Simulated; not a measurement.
# SmBi (Fm-3m): further runs

One crystal, SmBi, is run at these levels: LDA, PBE; tasks: elastic constants.

All numbers are computed with an electronic-structure code; they aren't measurements. Logs are shortened: lines on timing, memory, paths and dates and some standing lists are left out, and cuts for length are marked.

### 1 The structure

The structure is cubic, space group Fm-3m (No. 225). The conventional cell has a = 6.362 Å, b = 6.362 Å, c = 6.362 Å, α = 90.00°, β = 90.00°, γ = 90.00°. Bi (site symmetry m-3m) has 6 Sm at 3.18 Å as nearest neighbours. Around Sm (site symmetry m-3m) lie 6 Bi at 3.18 Å.

### 2 Elastic constants, LDA, collinear spin, ferromagnetic start

File input.yaml:

```yaml
crystal:
  lattice:
    - [0.0, 3.181, 3.181]
    - [3.181, 0.0, 3.181]
    - [3.181, 3.181, 0.0]
  atoms:
    - { symbol: Bi, position: [0.5, 0.5, 0.5] }
    - { symbol: Sm, position: [0.0, 0.0, 0.0], spin: 5.0 }
hamiltonian:
  xc: lda
  pseudopotentials: { kind: paw }
magnetization:
  spin_polarized: true
kpoints:
  mp_grid: { grid: [5, 5, 5] }
scf:
  occupations: { method: fermi_dirac, width: 0.05 }
output:
  forces: true
  stress: true
elastic:
  mode: relaxed_ion
  stencil: two_point
```

Potentials or basis: built-in PAW.

On the command line:

```bash
dft run input.yaml --threads 2 --pin off --max-ram 5632MiB --backend cpu --events-out ev --progress --plain --runs-dir out
```

Standard output:

```text
Warning: where an SCF of this run starts from atoms to list the orders of its open shells, Sm (site 1, from 0) starts with 5.22 μB on its 4f shell, in the place of the 5.00 μB that the deck gives it: an open f shell starts with all that it can hold by Hund's first rule. To start from spheres of the given moment, type scf.initial_density.shell_occupations: []
Warning: RAYON_NUM_THREADS=2 ignored (pool sized by the plan → 2); use --threads N
band count auto-derived: 23 (N_el = 31.0; filled up to band 16; 22 by the electrons, moments and atoms)
Engine: dft, x86_64-unknown-linux-gnu
Pseudopotentials: kind: paw
Pseudopotential: Bi, paw, valence charge 15, recommended cutoff 420 eV (normal), Bi.paw
Pseudopotential: Sm, paw, valence charge 16, recommended cutoff 420 eV (normal), Sm.paw
Functional definition: SPW92
  exchange = slater_x
  correlation = pw_c
Crystal: 2 atoms, lattice volume = 64.376 Å³
Basis set: ecut = 420 eV, 1243 PW (Γ)
Bands: 23, of which v1, the nominal top of the filled ones, is band 16 counted from 1 (15 counted from 0)
Symmetry: 48 space group operations
Space group: Fm-3m (ITA 225), of the structure as read, at distance tolerance 4.0e-5 Å
Magnetic group: BNS 225.116 (UNI 1618), of the structure as read, at distance tolerance 4.0e-5 Å
k-points: 10 of 125
Non-local potential: Bi, projectors of the file, l = 0: 2, l = 1: 2, l = 2: 2, l = 3: 2
Non-local potential: Sm, projectors of the file, l = 0: 3, l = 1: 2, l = 2: 2, l = 3: 3
PAW form: soft (Blöchl's): semilocal exchange-correlation on the pseudo side does not see the compensation charge
PAW frozen core: Bi, regenerated for the run's functional, and the local potential with it (the file was generated under x = pbe(κ = 0.804, μ = 0.2195149727645171), c = pbe(β = 0.06672455060314922))
PAW frozen core: Sm, regenerated for the run's functional, and the local potential with it (the file was generated under x = pbe(κ = 0.804, μ = 0.2195149727645171), c = pbe(β = 0.06672455060314922))
PAW one-centre angular grid: Bi, 590 points (default); XC on 64 Gauss nodes
PAW one-centre angular grid: Sm, 590 points (default); XC on 64 Gauss nodes
Initial density: superposition of atomic densities (chi_scale 0.1, normalization cell, long waves kept (reshape's long-wave potential 0.00 eV rms))
Initial wavefunctions: pseudopotential atomic-orbital guess
Functional: x = slater, c = lda
SCF 1 converged in 16 iterations: F = -20135.887008 eV  dr2 = 4.26e-9
a single point of the input's cell can leave the moments in the input for a lower state (scf.lower_state_search): this run first made a single point of its cell. This run's own SCFs start from the density of the state that the single point found, with the moments in the input. The single point stayed on the moments in the input.
Initial density: read from a saved state, or passed on in memory by an earlier SCF of this step, an earlier step, the calling program or the single point that the run made first
Stability of the state it starts from, as read at its close in the collinear treatment: not read negative (Ritz values of 1 − χ₀K, real part plus size of imaginary part, from 0.45 to 0.50, by its mixing steps under the symmetry group of the SCF that read it); nothing settles its magnetic order
Starting moments: Σ|m| = 5 μB on 1 of 2 sites; this step starts from the density that it was given
iter 1 solved again at ethr=3.84e-8 eV; its pass at ethr=3.10e-3 eV (dr2=1.19e-5 eV) is discarded
SCF iter   1: F=—  HF=-20135.886989 eV  |F-HF|=—  |Δ(HF+E_count)|=         —  Δρ=2.46e-7 (↑2.46e-7 ↓1.36e-7)  dr2=4.73e-11  dr2_m=8.39e-12  M=5.521 μB ∫|m|=5.658 μB  β_m=0.65  ethr=3.84e-8  ⟨swp⟩=3.9  Hψ=3566  notcnv=0
eigensolver tolerance schedule: the retry pair's looser diagonalisation over-reported the residual by 251391.05 of it (diagonalisation noise at an unbounded share of the residual, at the tolerance the schedule requests for it); recorded, not acted on — ethr = c·dr2/N_el stays at c = 1.0e-1
preconditioner: auto → Kerker (q_TF=auto, 2.415 Å⁻¹)  [metal: Δε(μ)=0.008 eV  Ē_g=15.129 eV  σ=0.050 eV  W_gap=0.04  n_scr=14 (ndim 8)  ℏωp=24.9 eV  f_vac=0.000  D(μ)=14.99/eV (n_scr^D=306)]
spin=Collinear: Kerker preconditioning applied to the charge; magnetization (m = ρ↑ − ρ↓) channel mixes plain (no charge-response kernel on spin).
SCF iter   2: F=—  HF=-20135.887008 eV  |F-HF|=—  |Δ(HF+E_count)|=   1.89e-5  Δρ=6.26e-7 (↑6.26e-7 ↓9.08e-8)  dr2=2.40e-10  dr2_m=4.88e-11  M=5.521 μB ∫|m|=5.658 μB  β_m=0.30  ethr=1.53e-13 (applied; sched 1.00e-12)  ⟨swp⟩=4.7  Hψ=1495  notcnv=0
SCF iter   3: F=—  HF=-20135.887008 eV  |F-HF|=—  |Δ(HF+E_count)|=  5.09e-11  Δρ=3.32e-7 (↑3.32e-7 ↓7.27e-8)  dr2=6.62e-11  dr2_m=1.31e-11  M=5.521 μB ∫|m|=5.658 μB  β_m=0.65  ethr=7.73e-13 (applied; sched 1.00e-12)  ⟨swp⟩=1.5  Hψ=530  notcnv=0
SCF iter   4: F=—  HF=-20135.887008 eV  |F-HF|=—  |Δ(HF+E_count)|=  1.46e-11  Δρ=1.31e-7 (↑1.31e-7 ↓4.06e-8)  dr2=1.18e-11  dr2_m=1.97e-12  M=5.521 μB ∫|m|=5.658 μB  β_m=0.82  ethr=2.13e-13 (applied; sched 1.00e-12)  ⟨swp⟩=2.0  Hψ=607  notcnv=0
SCF iter   5: F=—  HF=-20135.887008 eV  |F-HF|=—  |Δ(HF+E_count)|=  1.09e-11  Δρ=3.75e-8 (↑3.75e-8 ↓1.41e-8)  dr2=9.25e-13  dr2_m=1.70e-13  M=5.521 μB ∫|m|=5.658 μB  β_m=0.82  ethr=3.80e-14 (applied; sched 1.00e-12)  ⟨swp⟩=2.0  Hψ=773  notcnv=0
SCF iter   6: F=—  HF=-20135.887008 eV  |F-HF|=—  |Δ(HF+E_count)|=  3.64e-12  Δρ=3.07e-8 (↑3.07e-8 ↓1.10e-8)  dr2=4.53e-13  dr2_m=1.02e-13  M=5.521 μB ∫|m|=5.658 μB  β_m=0.91  ethr=2.98e-15 (applied; sched 1.00e-12)  ⟨swp⟩=2.0  Hψ=774  notcnv=0
SCF iter   7: F=—  HF=-20135.887008 eV  |F-HF|=—  |Δ(HF+E_count)|=  3.64e-12  Δρ=7.91e-9 (↑7.91e-9 ↓1.87e-9)  dr2=3.43e-14  dr2_m=7.48e-15  M=5.521 μB ∫|m|=5.658 μB  β_m=0.95  ethr=1.46e-15 (applied; sched 1.00e-12)  ⟨swp⟩=2.0  Hψ=685  notcnv=0
SCF iter   8: F=—  HF=-20135.887008 eV  |F-HF|=—  |Δ(HF+E_count)|=  3.64e-12  Δρ=2.53e-9 (↑2.53e-9 ↓1.01e-9)  dr2=2.44e-15  dr2_m=9.17e-16  M=5.521 μB ∫|m|=5.658 μB  β_m=0.98  ethr=3.23e-16 (applied; sched 1.00e-12)  ⟨swp⟩=1.5  Hψ=528  notcnv=0
SCF iter   9: F=-20135.887008 eV  HF=-20135.887008 eV  |F-HF|=1.09e-11  |Δ(HF+E_count)|=    0.00e0  Δρ=4.43e-9 (↑4.43e-9 ↓1.19e-9)  dr2=9.56e-15  dr2_m=2.33e-15  M=5.521 μB ∫|m|=5.658 μB  ethr=1.00e-12  ⟨swp⟩=2.0  Hψ=1292  notcnv=0
SCF 2 converged in 9 iterations: F = -20135.887008 eV  dr2 = 9.56e-15
Crystal: 2 atoms, lattice volume = 64.247 Å³
[... 73 lines left out ...]
SCF iter   3: F=—  HF=-20135.887007 eV  |F-HF|=—  |Δ(HF+E_count)|=   1.30e-7  Δρ=1.10e-5 (↑1.10e-5 ↓6.45e-6)  dr2=5.71e-8  dr2_m=1.27e-8  M=5.521 μB ∫|m|=5.658 μB  β_m=0.25  ethr=3.31e-11  ⟨swp⟩=1.5  Hψ=1370  notcnv=0  defer=48  recentre
SCF iter   4: F=—  HF=-20135.887007 eV  |F-HF|=—  |Δ(HF+E_count)|=   9.89e-8  Δρ=3.13e-7 (↑3.13e-7 ↓1.12e-7)  dr2=3.03e-11  dr2_m=1.50e-11  M=5.521 μB ∫|m|=5.658 μB  β_m=0.21  ethr=3.31e-11  ⟨swp⟩=1.5  Hψ=1342  notcnv=0  defer=48
SCF iter   5: F=—  HF=-20135.887007 eV  |F-HF|=—  |Δ(HF+E_count)|=  4.37e-11  Δρ=9.05e-8 (↑9.05e-8 ↓8.01e-8)  dr2=7.52e-12  dr2_m=2.38e-12  M=5.521 μB ∫|m|=5.658 μB  β_m=0.42  ethr=9.79e-14 (applied; sched 1.00e-12)  ⟨swp⟩=2.1  Hψ=1600  notcnv=0  defer=54
SCF iter   6: F=—  HF=-20135.887007 eV  |F-HF|=—  |Δ(HF+E_count)|=  7.28e-12  Δρ=1.19e-7 (↑1.19e-7 ↓4.62e-8)  dr2=8.42e-12  dr2_m=2.39e-12  M=5.521 μB ∫|m|=5.658 μB  β_m=0.65  ethr=2.43e-14 (applied; sched 1.00e-12)  ⟨swp⟩=1.4  Hψ=1277  notcnv=0  defer=54
SCF iter   7: F=—  HF=-20135.887007 eV  |F-HF|=—  |Δ(HF+E_count)|=    0.00e0  Δρ=3.45e-8 (↑3.45e-8 ↓1.58e-8)  dr2=9.65e-13  dr2_m=1.71e-13  M=5.521 μB ∫|m|=5.658 μB  β_m=0.83  ethr=2.72e-14 (applied; sched 1.00e-12)  ⟨swp⟩=1.6  Hψ=1442  notcnv=0  defer=54
SCF iter   8: F=—  HF=-20135.887007 eV  |F-HF|=—  |Δ(HF+E_count)|=  3.64e-12  Δρ=7.62e-8 (↑7.62e-8 ↓3.18e-9)  dr2=1.47e-12  dr2_m=8.36e-13  M=5.521 μB ∫|m|=5.658 μB  β_m=0.52  ethr=3.11e-15 (applied; sched 1.00e-12)  ⟨swp⟩=2.4  Hψ=1790  notcnv=0  defer=56  recentre
SCF iter   9: F=—  HF=-20135.887007 eV  |F-HF|=—  |Δ(HF+E_count)|=    0.00e0  Δρ=1.74e-8 (↑1.74e-8 ↓3.47e-9)  dr2=1.65e-13  dr2_m=4.36e-14  M=5.521 μB ∫|m|=5.658 μB  β_m=0.64  ethr=4.75e-15 (applied; sched 1.00e-12)  ⟨swp⟩=1.0  Hψ=1186  notcnv=0  defer=56
SCF iter  10: F=-20135.887007 eV  HF=-20135.887007 eV  |F-HF|=1.09e-11  |Δ(HF+E_count)|=  7.28e-12  Δρ=3.15e-9 (↑3.15e-9 ↓9.88e-10)  dr2=3.90e-15  dr2_m=1.34e-15  M=5.521 μB ∫|m|=5.658 μB  ethr=1.00e-12  ⟨swp⟩=3.7  Hψ=3388  notcnv=0
SCF 6 converged in 10 iterations: F = -20135.887007 eV  dr2 = 3.90e-15
SCF converged after 9 iterations
Magnetization: 5.5213 μB (18.2606 up, 12.7394 down)
Absolute magnetization: 5.6592 μB (∫|ρ↑−ρ↓|, with the PAW one-centre terms)
Spin contamination: 0.1174 ħ² per cell (⟨S²⟩ above its minimum at these occupations)
Per-site moments (μB) at R_I (Å): [(-0.05838095282275973, 1.3121625000000001), (5.504277121092968, 1.3121625000000001)]
Free energy (F): -20135.887008 eV
Harris-Foulkes:  -20135.887008 eV  (|F-HF|=1.09e-11)
Internal energy: -20135.763083 eV  (E = F + TS)
E sigma→0 (E₀):  -20135.825046 eV
Entropy (-TS):   -0.123925 eV (-61.963 meV/atom)
Fermi energy:    10.649260 eV
--- Per-component energies (eV) ---
  E_band       = -99.652959
  E_kinetic    = 643.011649
  E_local      = -3032.789105  (includes V_loc(G=0)·N_el)
  E_nonlocal   = 964.081610
  E_hartree    = 1085.583474
  E_xc         = -326.520145
  E_vxc        = -338.531936  (∫ρ·V_xc dr)
  E_paw        = -16382.418373  (= ΣΔE_a)
  E_vpaw       = -506.591596  (= ΣTr[D̂ρ^β])
  E_aug_tail   = -0.000533  (compensation charges beyond the density's cutoff)
  E_ewald      = -3087.696880
  E_core_change = 0.985220  (= ΣΔE_core)
  E_smearing   = -0.123925  (= −TS)
  E_closure    = 0.000000  (closes the sum)
  Σ components = -20135.887008   (vs F -20135.887008, Δ=0.00e0)
--- Forces (eV/Å), atoms counted from 1 ---
  atom   1  Bi     0.00000000     0.00000000     0.00000000
  atom   2  Sm    -0.00000000     0.00000000    -0.00000000
  max |Σ_I F_I| component: 1.41e-28 eV/Å
--- Stress (GPa, compression-positive) ---
        0.043884      -0.000000       0.000000
       -0.000000       0.043884      -0.000000
       -0.000000       0.000000       0.043884
  P = ⅓ Tr σ = 0.0439 GPa (0.439 kbar)
--- Band table (eV; the first three rows and the last of 20) ---
  k-point 0 ↑: bands = ["-28.9450", "-10.8875", "-10.8875", "-10.8314", "-10.8314", "-10.8314", "-8.4665", "-8.4665", "-8.4665", "-0.0175", "10.1668", "10.1668", "10.1668", "10.4886", "10.5736", "10.5736", "10.5736", "12.5144", "12.5144", "12.5144", "12.5168", "12.5168", "12.5168"]
  k-point 1 ↑: bands = ["-28.9427", "-10.9077", "-10.9077", "-10.8327", "-10.8285", "-10.8285", "-8.5347", "-8.4387", "-8.4387", "0.3267", "9.2313", "10.0223", "10.0223", "10.4950", "10.5431", "10.5431", "10.5751", "10.7768", "11.0830", "11.0830", "12.9891", "13.0880", "13.0880"]
  k-point 2 ↑: bands = ["-28.9389", "-10.9404", "-10.9404", "-10.8354", "-10.8230", "-10.8230", "-8.6390", "-8.3944", "-8.3944", "0.9738", "7.4872", "9.5256", "9.5256", "10.4935", "10.5040", "10.5040", "10.5776", "10.5845", "10.5845", "10.5927", "13.8244", "14.0992", "14.0992"]
  k-point 9 ↓: bands = ["-26.5584", "-10.9187", "-10.8992", "-10.8453", "-10.8387", "-10.8320", "-6.8387", "-6.7753", "-6.6922", "0.9080", "8.6068", "9.6056", "9.7016", "13.2144", "13.8544", "14.0697", "14.0742", "14.1313", "14.2292", "14.2431", "14.6040", "14.9415", "15.4869"]
--- Elastic constants: 2 strain directions × 2 members + reference (group order 48) ---
  dense FFT box of the reference and of every strained cell: 32×32×32
  strains applied: 11, 23; error gains: componentwise 1.00 (the most a stress slope's error grows in a printed constant), spectral 1.73 (1 for all six strains in a standard setting)
  C = ∂σ_k/∂η_j (tension-positive GPa; Voigt order 11 22 33 23 13 12):
       119.288      8.949      8.949      0.000      0.000      0.000
         8.949    119.288      8.949     -0.000      0.000     -0.000
         8.949      8.949    119.288     -0.000     -0.000      0.000
         0.000      0.000      0.000      0.538      0.000     -0.000
         0.000      0.000     -0.000     -0.000      0.538      0.000
        -0.000      0.000     -0.000     -0.000     -0.000      0.538
  reference stress σ⁰ (GPa):     -0.044     -0.044     -0.044      0.000      0.000      0.000
  C* (energy form; C + prestress term) asymmetry max|C*_kj − C*_jk| = 5.329e-15 GPa — a small one proves nothing (zero by symmetry where the batch's group is 432, −43m or m−3m); a large one is finite-difference/SCF noise where every solve meets its electron count
  moduli (Voigt/Reuss/Hill, GPa): K = 45.73/45.73/45.73   G = 22.39/0.89/11.64   E = 32.19   ν = 0.383
  mechanically stable: yes (min eigenvalue of sym C = 0.54 GPa)
  strain η (Voigt 11):  stress-route row diagonal C_11 = 119.29 GPa, energy-path curvature d²(F+E_count+ΔE)/dδ²/Ω₀ = 119.37 GPa
         δ    σ_11 (GPa)             F (eV)   n_scf  n_hpsi   n_pw
    -2.000e-3      -0.2857      -20135.8868664      17   21350   1291   relax 0 steps, max|allowed force component| 3.55e-29 eV/Å
     2.000e-3       0.1914      -20135.8869399      12   17029   1295   relax 0 steps, max|allowed force component| 1.89e-29 eV/Å
  strain η (Voigt 23):  stress-route row diagonal C_44 = 0.54 GPa, energy-path curvature d²(F+E_count+ΔE)/dδ²/Ω₀ = 0.64 GPa
         δ    σ_23 (GPa)             F (eV)   n_scf  n_hpsi   n_pw
    -2.000e-3      -0.0011      -20135.8870069      19   33299   1289   relax 0 steps, max|allowed force component| 7.81e-29 eV/Å
     2.000e-3       0.0011      -20135.8870069      10   22031   1289   relax 0 steps, max|allowed force component| 2.63e-28 eV/Å
```

Run time: 4.7 s. Hardware: 2 threads of AMD EPYC 9R45 (Zen 5), shared host; peak memory 0.47 GiB.

What came out:

```
Free energy            : -20135.8870 eV
Pressure               : 0.0 GPa
Band gap on the k mesh : none (metal or under the smearing width)
Net moment             : 5.52 μB per cell
Absolute moment        : 5.66 μB per cell
Site moments           : Bi -0.06; Sm +5.50 μB
```

Levels at points of the mesh, in eV from the Fermi level:
Spin up:
| k point | band 16 | band 17 | band 18 | band 19 | band 20 | band 21 |
| --- | --- | --- | --- | --- | --- | --- |
| (0.00, 0.00, 0.00) | -0.08 | -0.08 | 1.87 | 1.87 | 1.87 | 1.87 |
Spin down:
```csv
k point,band 10,band 11,band 12,band 13,band 14,band 15,band 16,band 17
"(0.00, 0.00, 0.00)",-10.64,1.00,1.00,1.00,2.35,2.35,2.35,3.24
```

Caveat: the magnetic or orbital state may not be the lowest; this version of the program is known to err on some quantities of such runs, which are left out of the summary and shouldn't be taken from the log; spin-orbit coupling is left out, which moves the levels of the heavy elements; without U or exact exchange the f levels are misplaced, which can close gaps and shift moments and volumes; the PAW data sets come from PBE, with cores solved anew for the run's functional, which leaves a small shift of forces and pressure. The state reached can hang on the start; a lower one may exist.

(Continued in part 2 of 2.)
